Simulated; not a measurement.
## MnBr2: equation of state with PBEsol

The system is MnBr2.

```
CELL_PARAMETERS angstrom
3.82000 0.00000 0.00000
-1.91000 3.30822 0.00000
0.00000 0.00000 6.19000
ATOMIC_POSITIONS crystal
Br 0.66667 0.33333 0.75000
Br 0.33333 0.66667 0.25000
Mn 0.00000 0.00000 0.00000
```

- Program: an electronic-structure code
- Task: equation of state
- Functional: PBEsol
- Potentials or basis: built-in PAW
- Cutoff: 420 eV
- Density cutoff: 1680 eV
- k mesh: 8 × 8 × 5
- Occupations: fermi-dirac, width 0.05 eV
- Spin: collinear spin, ferromagnetic start
- Starting moments: [0.0, 0.0, 4.0] μB

```
Equilibrium volume                        : 25.25 Å³/atom
Bulk modulus at fixed shape and positions : 47 GPa
Pressure derivative of the bulk modulus   : 4.5
```

Energy against volume, from the lowest point:
```csv
volume (Å³/atom),energy (meV/atom)
24.511,3.09
25.032,0.00
25.554,0.24
26.075,3.46
26.597,9.33
27.118,17.57
27.640,27.92
```

All runs of the series together: 58 s on 2 threads of AMD EPYC 7R43 64-Core Processor (Zen 3), with other jobs on the host.

Caveat: the cell was scaled at fixed shape and fractional positions, which overstates the stiffness of a crystal with free parameters, most of all of layers and chains; this functional lacks dispersion, which binds the layers, so the pressure and a relaxed spacing across them are unreliable.
